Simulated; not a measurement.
Runs of the program on SiO2. The structure is tetragonal, space group I-42d (No. 122). Conventional cell: a = 4.955 Å, b = 4.955 Å, c = 7.311 Å, α = 90.00°, β = 90.00°, γ = 90.00°. Si (site symmetry -4) has 4 O at 1.61 Å as nearest neighbours. O (site symmetry 2) is surrounded by 2 Si at 1.61 Å. The cell comes from a database or a generator and needn't be the stable form of this composition.

```csv
task,level,cell,cutoff (eV),points for each segment of the path,gap on the mesh (eV),pressure (GPa),relaxed volume (Å³/atom),largest force (eV/Å)
band structure,r2SCAN,as given,500,14,6.55,0.0,-,0.01
relaxation of cell and atoms,LDA,relaxed,420,-,(a),0.0,14.80,0.01
relaxation of cell and atoms,r2SCAN,relaxed,500,-,6.55,0.0,14.96,0.01
band structure,LDA,as given,420,14,5.70,-1.5,-,(b)
```

Alike in all rows: potentials or basis built-in PAW; no spin polarisation; k mesh 8 × 8 × 8; smearing fermi-dirac 0.05 eV.

Task: Estimate the missing entries.

Result: (a) 5.75; (b) 0.09.

Caveats: the PAW data sets come from PBE, with cores solved anew for the run's functional, which leaves a small shift of forces and pressure; the plane-wave basis is chosen anew once the cell has moved, so the energies of steps on either side of that aren't comparable (some runs).

A k mesh can miss the band edges.

Wall-clock times with 6 atoms in the input: LDA band structure, 31 s on one thread; r2SCAN band structure, 37 s on one thread; LDA cell relaxation, 43 s on 2 threads; r2SCAN cell relaxation, 46 s on 2 threads. They ran on Arm Neoverse V1 or Intel Xeon at 2.3 GHz. This isn't a like-for-like benchmark. The hosts were shared with other jobs. The program was a development build.
